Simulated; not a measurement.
CsGeI3:

```
Cs I Ge
1.0
     4.17910    2.41280    3.53660
    -4.17910    2.41280    3.53660
     0.00000   -4.82561    3.53660
Cs I Ge
1 3 1
Direct
  0.01000 0.01000 0.01000
  0.99874 0.50693 0.50693
  0.50693 0.50693 0.99874
  0.50693 0.99874 0.50693
  0.53943 0.53943 0.53943
```

| Property | Result |
| --- | --- |
| Program | unnamed code |
| Task | single point |
| Functional | PBE |
| Potentials or basis | built-in PAW |
| Cutoff | 420 eV (not typed: the program's choice for these potentials) |
| k mesh | 5 × 5 × 5 |
| Occupations | fermi-dirac, width 0.05 eV |
| Spin | no spin polarisation |

On this cell: pressure 1.0 GPa; largest force 0.207 eV/Å; band gap on the k mesh 1.84 eV, direct.

The same run follows on a disturbed copy (atoms moved at random, drawn with an rms of 0.05 Å):

```
Cs I Ge
1.0
     4.17910    2.41280    3.53660
    -4.17910    2.41280    3.53660
     0.00000   -4.82561    3.53660
Cs I Ge
1 3 1
Direct
  0.01341 0.00929 0.01114
  0.99401 0.51408 0.50230
  0.50904 0.51722 0.99685
  0.50585 0.99591 0.50175
  0.53555 0.53391 0.53240
```

Problem. What changes?

Solution. The energy moves by +1.3 meV/atom; pressure 0.9 GPa; largest force 0.233 eV/Å; band gap on the k mesh 1.91 eV, indirect (least direct gap 1.91 eV).

Forces in eV/Å, atoms in the order of the input:
```
Cs  -0.020  0.015 -0.001
I    0.214  0.069  0.061
I    0.031 -0.138 -0.030
I   -0.185  0.086  0.073
Ge  -0.040 -0.033 -0.103
```

Stress tensor (GPa, compression positive):
```
1.06 0.02 0.07
0.02 0.96 0.03
0.07 0.03 0.69
```

Caveats: odd divisions of the mesh miss points on the zone boundary, where band edges often lie, so the gap on the mesh can be too wide; spin-orbit coupling is left out, which moves the levels of the heavy elements.

A k mesh can miss the band edges.

Timing: of two timed runs behind this (PBE single point; inputs of 5 atoms), the shorter needed 13 s of wall time and the longer 29 s, on 2 threads of Arm Neoverse V1. Launch command: `dft run input.yaml --threads 2 --pin off --max-ram 5120MiB --backend cpu --events-out ev --progress --plain --runs-dir out`. The hosts were shared with other jobs. The program was a development build.
